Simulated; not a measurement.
Set up this calculation, as the native input.

* Task: relaxation of cell and atoms
* Functional: BLYP
* Dispersion: D3(BJ)
* Potentials or basis: built-in PAW
* Cutoff: 420 eV (not typed: the program's choice for these potentials)
* k mesh: 9 × 9 × 3
* Occupations: fermi-dirac, width 0.05 eV
* Spin: no spin polarisation

Crystal: TaS2.

```xyz
6
Lattice="3.3385 0.0000 0.0000 -1.6693 2.8912 0.0000 0.0000 0.0000 12.5511" Properties=species:S:1:pos:R:3 pbc="T T T"
Ta    0.0000    0.0000    9.4133
Ta    0.0000    0.0000    3.1378
S     0.0000    1.9275    4.6874
S     1.6693    0.9637   10.9630
S     1.6693    0.9637    7.8637
S     0.0000    1.9275    1.5881
```

The cell is a database's computed one.

These files were run (other wordings do the same):

input.yaml

```yaml
crystal:
  lattice:
    - [3.3385202152, 0.0, 0.0]
    - [-1.6692601076, 2.8912433174, 0.0]
    - [0.0, 0.0, 12.55107349]
  atoms:
    - { symbol: Ta, position: [0.0, 0.0, 0.75] }
    - { symbol: Ta, position: [0.0, 0.0, 0.25] }
    - { symbol: S, position: [0.3333333333, 0.6666666667, 0.37346722] }
    - { symbol: S, position: [0.6666666667, 0.3333333333, 0.87346722] }
    - { symbol: S, position: [0.6666666667, 0.3333333333, 0.62653278] }
    - { symbol: S, position: [0.3333333333, 0.6666666667, 0.12653278] }
hamiltonian:
  xc: blyp
  pseudopotentials: { kind: paw }
  dispersion: d3bj
kpoints:
  mp_grid: { grid: [9, 9, 3] }
scf:
  occupations: { method: fermi_dirac, width: 0.05 }
output:
  forces: true
  stress: true
relax:
  f_tol: 0.01
  max_steps: 40
  cell: { stress_tol: 0.05 }
```

Potentials or basis: built-in PAW.

Launch:

```console
$ dft run input.yaml --threads 2 --pin off --max-ram 5632MiB --backend cpu --events-out ev --progress --plain --runs-dir out
```

It gave:

```yaml
Relaxed_volume: 18.20 Å³/atom
Relaxed_cell: a = 3.322 Å, b = 3.322 Å, c = 11.423 Å, α = 90.00°, β = 90.00°, γ = 120.00°
Space_group_after_relaxing_to_0.05_Å: P6_3/mmc (No. 194)
Energy_gained_by_relaxing: 41.3 meV/atom
Ionic_steps: 6
Pressure_after_relaxing: 0.0 GPa
```

Caveat: the plane-wave basis is chosen anew once the cell has moved, so the energies of steps on either side of that aren't comparable; the PAW data sets come from PBE, with cores solved anew for the run's functional, which leaves a small shift of forces and pressure.

Run time: 51 s on 2 threads of Intel(R) Xeon(R) Processor @ 2.50GHz (Skylake/Cascade Lake), on a shared host, peak memory 0.46 GiB.
